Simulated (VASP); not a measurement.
# TiH under changes of volume

One of the cells (9.625 Å³/atom); the others are scaled copies at fixed shape and fractional positions:

```
Ti H
1.0
     2.89664    0.00000    0.00000
    -1.44832    2.50856    0.00000
     0.00000    0.00000    5.29815
Ti H
2 2
Direct
  0.00000 0.00000 0.50000
  0.00000 0.00000 0.00000
  0.33333 0.66667 0.25000
  0.66667 0.33333 0.75000
```

The cell comes from a database or a generator and needn't be the stable form of this composition.

| Property | Result |
| --- | --- |
| Program | VASP 6.6.1 |
| Functional | PBE |
| Potentials or basis | VASP PAW PBE potentials, release 64 (Ti_sv, H) |
| Cutoff | 520 eV |
| k mesh | 11 × 11 × 5 |
| Occupations | fermi-dirac, width 0.05 eV |
| Spin | no spin polarisation |

| volume (Å³/atom) | energy over the lowest point (meV/atom) | pressure (GPa) |
| --- | --- | --- |
| 8.870 | 11.96 | 8.0 |
| 9.058 | 4.26 | 4.9 |
| 9.247 | 0.00 | 2.2 |
| 9.625 | 0.51 | -2.7 |
| 9.813 | 4.75 | -4.8 |
| 10.002 | ? | ? |

Q: What does the run at 10.002 Å³/atom give?

A: Energy over the lowest point 11.35 meV/atom; pressure -6.7 GPa.

Worked out: A Birch-Murnaghan fit of order 3 (a polynomial in V^(-2/3)) to the other rows has its minimum at 9.42 Å³/atom with B0 = V·E''(V) = 121 GPa and B' = 3.9 at fixed shape and positions, which overstates the stiffness. It gives 11.33 meV/atom at 10.002 Å³/atom, against the run's 11.35, and -dE/dV = -6.5 GPa, against -6.7.

Energies are extrapolated to zero smearing.

Timing: 6 timed runs behind this (PBE equation of state; inputs of 4 atoms) took 35 to 41 s of wall time each (median 36 s), on one MPI rank of Intel Xeon Platinum 8259CL (Skylake/Cascade Lake). Launch command: `mpirun -np 1 vasp_std > vasp.out`. The hosts were shared with other jobs, which can slow a run.
